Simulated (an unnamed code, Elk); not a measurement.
## Deep levels in LiPt

```
CELL_PARAMETERS angstrom
2.74628 0.00000 0.00000
-1.37314 2.37835 0.00000
0.00000 0.00000 4.17047
ATOMIC_POSITIONS crystal
Li 0.00000 0.00000 0.50000
Pt 0.66667 0.33333 0.00000
```

Atom numbers follow the list: Li1, Pt2.

Structure from Materials Project entry mp-11807 (possibly hypothetical), not relaxed further.

Spin polarisation is left out, and whether a magnetic state lies lower isn't shown here.

These are results of DFT, PBE, all-electron APW+lo, Dirac cores, scalar-relativistic bands in Elk 11.2.3 with local patches, not measurements.

The runs use a Γ-centred 12×12×7 k mesh, Fermi–Dirac smearing of 0.0272 eV, R·Kmax = 8 on the mean sphere radius, lmax = 10, no spin polarisation; the unnamed code's LAPW agrees with Elk's plain run of this crystal in finding no gap (where the two part, Elk's levels and gaps are left out).

Levels are Kohn–Sham eigenvalues in eV below the Fermi level. Cores are solved by the Dirac equation on point nuclei, without Breit or QED terms; the bands are scalar-relativistic. These are initial-state values: measured binding energies are usually larger (except deep s levels of the heaviest atoms), while splittings and shifts carry over better.

Pt2 (sphere radius 2.39 bohr, 76.14 e inside): 1s 78313.0, 2s 13744.7, 2p1/2 13171.4, 2p3/2 11442.1, 3s 3226.2, 3p1/2 2969.3, 3p3/2 2589.1, 3d3/2 2162.3, 3d5/2 2080.4, 4s 690.98, 4p1/2 582.05, 4p3/2 491.51, 4d3/2 313.35, 4d5/2 296.51, 5s 98.44

Task: What are the spin–orbit splittings of the core shells of Pt2?

Result: 2p 1729.3 eV, 3p 380.2 eV, 3d 81.9 eV, 4p 90.5 eV, 4d 16.8 eV.

Shifts from these values (positive: deeper below the Fermi level) under changes of the run:

| change | Pt2 1s (eV) | Pt2 5s (eV) |
| --- | --- | --- |
| functional AM05 | -59.48 | +0.07 |
| volume scaled by 0.9405 | +0.17 | +0.21 |
| functional LDA | -63.60 | +0.11 |

Wall times with 2 atoms in the input: unnamed code, 39 s, on one thread of Arm Neoverse N1 or Intel Xeon 6975P-C (Granite Rapids), where recorded. The unnamed code was a development build.
